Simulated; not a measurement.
Level of theory: DFT PBE, scalar-relativistic, plane waves, PAW. Settings: cutoff 420 eV, Γ-centred meshes spaced at most about 0.3 Å⁻¹, and about 0.25 Å⁻¹ or finer for metals (2π included), Gaussian smearing. No spin polarisation.

All energies are static (0 K, no zero-point motion).

Two relaxed structures of GeAs2:

A.

Space group Cmmm (No. 65). a = 3.820 Å, b = 11.568 Å, c = 2.737 Å, α = 90.00°, β = 90.00°, γ = 90.00°
| atom | site | symmetry | x | y | z |
| --- | --- | --- | --- | --- | --- |
| Ge | 2d | mmm | 0.0000 | 0.0000 | 0.5000 |
| As | 4j | m2m | 0.0000 | 0.3330 | 0.5000 |

B.

Space group Pbam (No. 55). a = 10.704 Å, b = 15.508 Å, c = 3.774 Å, α = 90.00°, β = 90.00°, γ = 90.00°
```json
{"atom": "Ge", "site": "4g", "symmetry": "..m", "x": "0.5704", "y": "0.8494", "z": "0.0000"}
{"atom": "Ge", "site": "4h", "symmetry": "..m", "x": "0.7843", "y": "0.7270", "z": "0.5000"}
{"atom": "As", "site": "4g", "symmetry": "..m", "x": "0.6400", "y": "0.6976", "z": "0.0000"}
{"atom": "As", "site": "4g", "symmetry": "..m", "x": "0.7560", "y": "0.9463", "z": "0.0000"}
{"atom": "As", "site": "4h", "symmetry": "..m", "x": "0.8763", "y": "0.8776", "z": "0.5000"}
{"atom": "As", "site": "4h", "symmetry": "..m", "x": "0.9360", "y": "0.6051", "z": "0.5000"}
```

Problem. Which would you expect to be lower, and how large is the difference?

Solution. B is lower, by 191 meV/atom. A has space group Cmmm (No. 65), 20.2 Å³/atom and no gap on its mesh; B has space group Pbam (No. 55), 26.1 Å³/atom and a gap of 0.73 eV. Counting As atoms around Ge (those within 1.25 times the shortest such distance or 1.15 times the sum of covalent radii), A and B both have Ge 4. B holds As–As chains (shortest 2.52 Å); in A the shortest As–As distance is 2.71 Å, near bonding range too. Origin: A, invented; B, reached from a Materials Project cell.

Weakly bound directions are ill-defined at this level, which has no dispersion term (Pbam), and this can change margins and order among such cells. Kohn–Sham gaps at this level usually fall short of measured ones. Cells relaxed within their symmetry can be saddle points.

The equal Ge–As counts hide two very different bonding schemes. The coordinates of A describe a slightly distorted simple cubic packing, in which Ge has a square of As neighbours and further Ge atoms above and below at nearly the same distance. There are too few valence electrons for a normal two-electron bond along every such contact, so the bonding is delocalised, in keeping with the missing gap.

B instead satisfies the octet rule: Ge is tetrahedrally bonded to As, and every As is trivalent with a lone pair, some bonded only to Ge and the rest linked into zigzag chains. Shorter, localised bonds and the separation of bonding from antibonding states probably account for most of the 191 meV/atom, much as elemental arsenic gains by distorting away from simple cubic. The lone pairs also explain B's open packing.

The preference for B agrees with the known layered, semiconducting form of GeAs2. Since A is much denser, compression should reduce its disadvantage, but the energies given don't establish a transition.
